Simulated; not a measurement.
LaP: the effect of functional

LaP:

```
La P
1.0
     0.00000    2.95100    2.95100
     2.95100    0.00000    2.95100
     2.95100    2.95100    0.00000
La P
1 1
Cartesian
  0.0000 0.0000 0.0000
  2.9510 2.9510 2.9510
```

The cell isn't the ideal one: volume scaled by 0.94.

Alike in all runs:

```yaml
Program: an electronic-structure code
Task: single point
Potentials_or_basis: built-in PAW
k_mesh: 8 × 8 × 8
Occupations: fermi-dirac, width 0.05 eV
Spin: no spin polarisation
```

```csv
functional,cutoff,pressure (GPa)
LDA,420 eV (not typed: the program's choice for these potentials),1.5
PBEsol,420 eV (not typed: the program's choice for these potentials),3.2
r2SCAN,500 eV (not typed: the program's choice for these potentials),?
```

What does the run with functional r2SCAN give?

Pressure 7.6 GPa.

Caveats: the PAW data sets come from PBE, with cores solved anew for the run's functional, which leaves a small shift of forces and pressure; the magnetic or orbital state may not be the lowest (some runs).

Wall-clock times with 2 atoms in the input: LDA single point, 0.84 s on 2 threads of Arm Neoverse V1; PBEsol single point, 0.91 s on 2 threads of Arm Neoverse V1; r2SCAN single point, 4.1 s on one thread of Intel Xeon at 2.3 GHz. This isn't a like-for-like benchmark. The hosts were shared, and the program was a development build.
